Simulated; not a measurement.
**Substitutions in Sn**

Computed with an electronic-structure code, DFT r2SCAN, scalar-relativistic, plane waves, PAW. Run with 500 eV cutoff, 12×12×12 k-mesh, Gaussian smearing of 0.10 eV, no spin polarisation.

Starting point, cell and atoms relaxed:

```
Sn
1.0
     0.00000    3.28227    3.28227
     3.28227    0.00000    3.28227
     3.28227    3.28227    0.00000
Sn
2
Direct
  0.00000 0.00000 0.00000
  0.25000 0.25000 0.25000
```

Each substitution replaces an element on all its sites; cell and atoms are then relaxed within the symmetry of the start. The crystals needn't be the stable forms of their compositions. Lengths are those of the primitive cell. Mesh and smearing follow each crystal's size and gap, and collinear spin was kept, from parallel moments, in Co alone; the others ran without spin polarisation. Gaps are generalised Kohn–Sham gaps over the whole zone.

Energies of formation count from the elements' standard states in the same functional (gases as molecules, bromine and mercury as crystals, carbon as graphite, phosphorus as black phosphorus), at zero temperature and without zero-point motion.

With moments and this functional the run may sit in a state above the lowest one. Spin-orbit coupling is left out, which matters for the bands and energies of heavy elements.

```
formula V (Å³/atom) a (Å) b (Å) c (Å) gap (eV) space group  ΔH_f (eV/atom) moment (μB/cell)
     Sn        35.36  4.642  4.642  4.642     metal Fd-3m (227)           0.000              0.00
```

(1) One substitution gave 15.96 Å³/atom, a metal and a formation energy of 1.345 eV/atom. Which?
A. Sn→C
B. Sn→Ge
C. Sn→Co
D. Sn→Pb
E. Sn→Ru
F. Sn→Ir

Results:

(1) C. Co.

Cost: 16 of the runs behind this took 1.2 s to 2.1 min of wall time each (median 7.4 s), on 1 to 4 threads of AMD EPYC 9R45 (Zen 5) or Arm Neoverse V2 (where recorded). Some hosts were shared with other jobs. The program was a development build.
